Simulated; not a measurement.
The system is BaAs2Pd2.

```
Ba Pd As
1.0
     4.37614    0.00000    0.00000
     0.00000    4.37614    0.00000
     0.00000    0.00000    5.78548
Ba Pd As
1 2 2
Cartesian
  0.0000 0.0000 0.0000
  0.0000 2.1881 2.8927
  2.1881 0.0000 2.8927
  2.1881 2.1881 1.5927
  2.1881 2.1881 4.1928
```

The cell is a database's computed one.

| Item | Value |
| --- | --- |
| Program | unnamed code |
| Task | relaxation of cell and atoms |
| Functional | PBE |
| Dispersion | D4 |
| Potentials or basis | built-in PAW |
| Cutoff | 420 eV (not typed: the program's choice for these potentials) |
| k mesh | 6 × 6 × 5 |
| Occupations | fermi-dirac, width 0.05 eV |
| Spin | no spin polarisation |

At the start: volume 22.16 Å³/atom.

Task: Where does the relaxation end?

Result: It ends after 5 steps and the volume is 21.48 Å³/atom (-3.1 %); space group P4/mmm (No. 123, to 0.05 Å).

The path:
```csv
step,energy change (eV),largest force (eV/Å),volume (Å³)
1,0.0000,0.6250,110.80
2,-0.0499,0.1822,107.34
3,-0.0527,0.0210,107.85
4,-0.0532,0.0007,107.40
5,-0.0525,0.0006,107.40
```

Final structure:
```yaml
crystal:
  lattice:
    - [4.35659, 0.00000, 0.00000]
    - [0.00000, 4.35659, 0.00000]
    - [0.00000, 0.00000, 5.65843]
  atoms:
    - { symbol: Ba, position: [0.00000, 0.00000, 0.00000] }
    - { symbol: Pd, position: [0.00000, 0.50000, 0.50000] }
    - { symbol: Pd, position: [0.50000, 0.00000, 0.50000] }
    - { symbol: As, position: [0.50000, 0.50000, 0.25963] }
    - { symbol: As, position: [0.50000, 0.50000, 0.74037] }
```

Caveat: the plane-wave basis is chosen anew once the cell has moved, so the energies of steps on either side of that aren't comparable; pairwise dispersion overbinds metals, which lowers pressure and volume.

Cost: the PBE+D4 cell relaxation behind this (5 atoms in its input) took 16 s of wall time on 2 threads of Intel Xeon 6975P-C (Granite Rapids), with a peak memory of 0.54 GiB. Launch command: `dft run input.yaml --threads 2 --pin off --max-ram 5632MiB --backend cpu --events-out ev --progress --plain --runs-dir out`. The host was shared, and the program was a development build.
